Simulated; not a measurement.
## ZrHg$_{3}$ under strains and displacements

The calculation used DFT PBE, scalar-relativistic, plane waves, PAW.

Plane waves to 420 eV, a k mesh through Γ of 8×8×8 on the computed 4-atom cell and Gaussian smearing (0.10 eV); no spin polarisation.

Reference cell:

```
Zr Hg
1.0
     4.36520    0.00000    0.00000
     0.00000    4.36520    0.00000
     0.00000    0.00000    4.36520
Zr Hg
1 3
Direct
  0.00000 0.00000 0.00000
  0.00000 0.50000 0.50000
  0.50000 0.00000 0.50000
  0.50000 0.50000 0.00000
```

Each variant moves atoms of this cell by the vectors given, if any (Å), and then applies a symmetric strain (tensor components, Cartesian axes). The reference cell isn't relaxed at this level. Energies are per atom at zero smearing, counted from the lowest variant. Pressure is positive in compression.

1. strain (xx yy zz yz xz xy, %) 1.18 1.04 1.86 -0.09 0.10 0.29; moves: Zr1 (-0.011, -0.024, -0.035); Hg2 (0.003, 0.029, 0.021); Hg3 (0.003, -0.013, 0.005); Hg4 (0.005, 0.008, 0.009)
2. no strain; moves: Hg3 (0.000, 0.000, 0.375)
3. no strain; moves: Zr1 (0.310, 0.127, 0.169)
4. strain (xx yy zz yz xz xy, %) 0.70 -0.80 -0.80 0.16 0.00 0.00; moves: Hg3 (0.354, 0.000, 0.000); Hg4 (-0.354, 0.000, 0.000)

```csv
result,ΔE (meV/atom),P (GPa),largest force (eV/Å)
A,90.2,7.98,1.76
B,0.0,1.44,0.25
C,134.7,10.56,1.48
D,108.4,8.68,2.29
```

(1) Which variant gave which result?

Spin–orbit coupling is left out, which can shift energies with elements as heavy as these.

## Answers

(1) A is 2, B is 1, C is 4, D is 3.

Run times: 4 timed runs behind this (PBE single point; inputs of 4 atoms) needed 36 to 91 s of wall time each, on one thread (processor not recorded). The program was a development build.
